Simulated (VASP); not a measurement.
SrGe2Ru2 under changes of volume

One of the cells (19.687 Å³/atom); the others are scaled copies at fixed shape and fractional positions:

```
CELL_PARAMETERS angstrom
-2.17515 2.17515 5.20134
2.17515 -2.17515 5.20134
2.17515 2.17515 -5.20134
ATOMIC_POSITIONS crystal
Ru 0.25000 0.75000 0.50000
Ru 0.75000 0.25000 0.50000
Sr 0.00000 0.00000 0.00000
Ge 0.35782 0.35782 0.00000
Ge 0.64218 0.64218 0.00000
```

The cell comes from a database or a generator and needn't be the stable form of this composition.

- Program: VASP 6.6.1
- Functional: PBE
- Potentials or basis: VASP PAW PBE potentials, release 64 (Ru_pv, Sr_sv, Ge_d)
- Cutoff: 520 eV
- k mesh: 9 × 9 × 9
- Occupations: fermi-dirac, width 0.05 eV
- Spin: no spin polarisation

```csv
volume (Å³/atom),energy over the lowest point (meV/atom),pressure (GPa),largest force (eV/Å)
18.143,55.80,12.2,1.043
18.529,30.69,8.7,0.772
18.915,13.57,5.5,0.523
19.687,0.00,0.2,0.086
20.073,2.14,-2.0,0.106
20.459,?,?,?
```

What does the run at 20.459 Å³/atom give?

Energy over the lowest point 9.40 meV/atom; pressure -4.0 GPa; largest force 0.283 eV/Å.

Worked out: A Birch-Murnaghan fit of order 3 (a polynomial in V^(-2/3)) to the other rows has its minimum at 19.73 Å³/atom with B0 = V·E''(V) = 120 GPa and B' = 4.6 at fixed shape and positions, which overstates the stiffness. It gives 9.41 meV/atom at 20.459 Å³/atom, against the run's 9.40, and -dE/dV = -4.0 GPa, against -4.0.

Energies are extrapolated to zero smearing.

Caveats: forces of over 1 eV/Å show positions far from the minimum, so gaps and moduli don't describe the material at rest (some runs).

Time and hardware: 6 timed runs behind this (PBE equation of state; inputs of 5 atoms) took 6.5 to 6.8 min of wall time each (median 6.7 min), on one MPI rank of Intel Xeon Platinum 8559C (Emerald Rapids). Launch command: `mpirun -np 1 vasp_std > vasp.out`. The hosts were shared with other jobs.
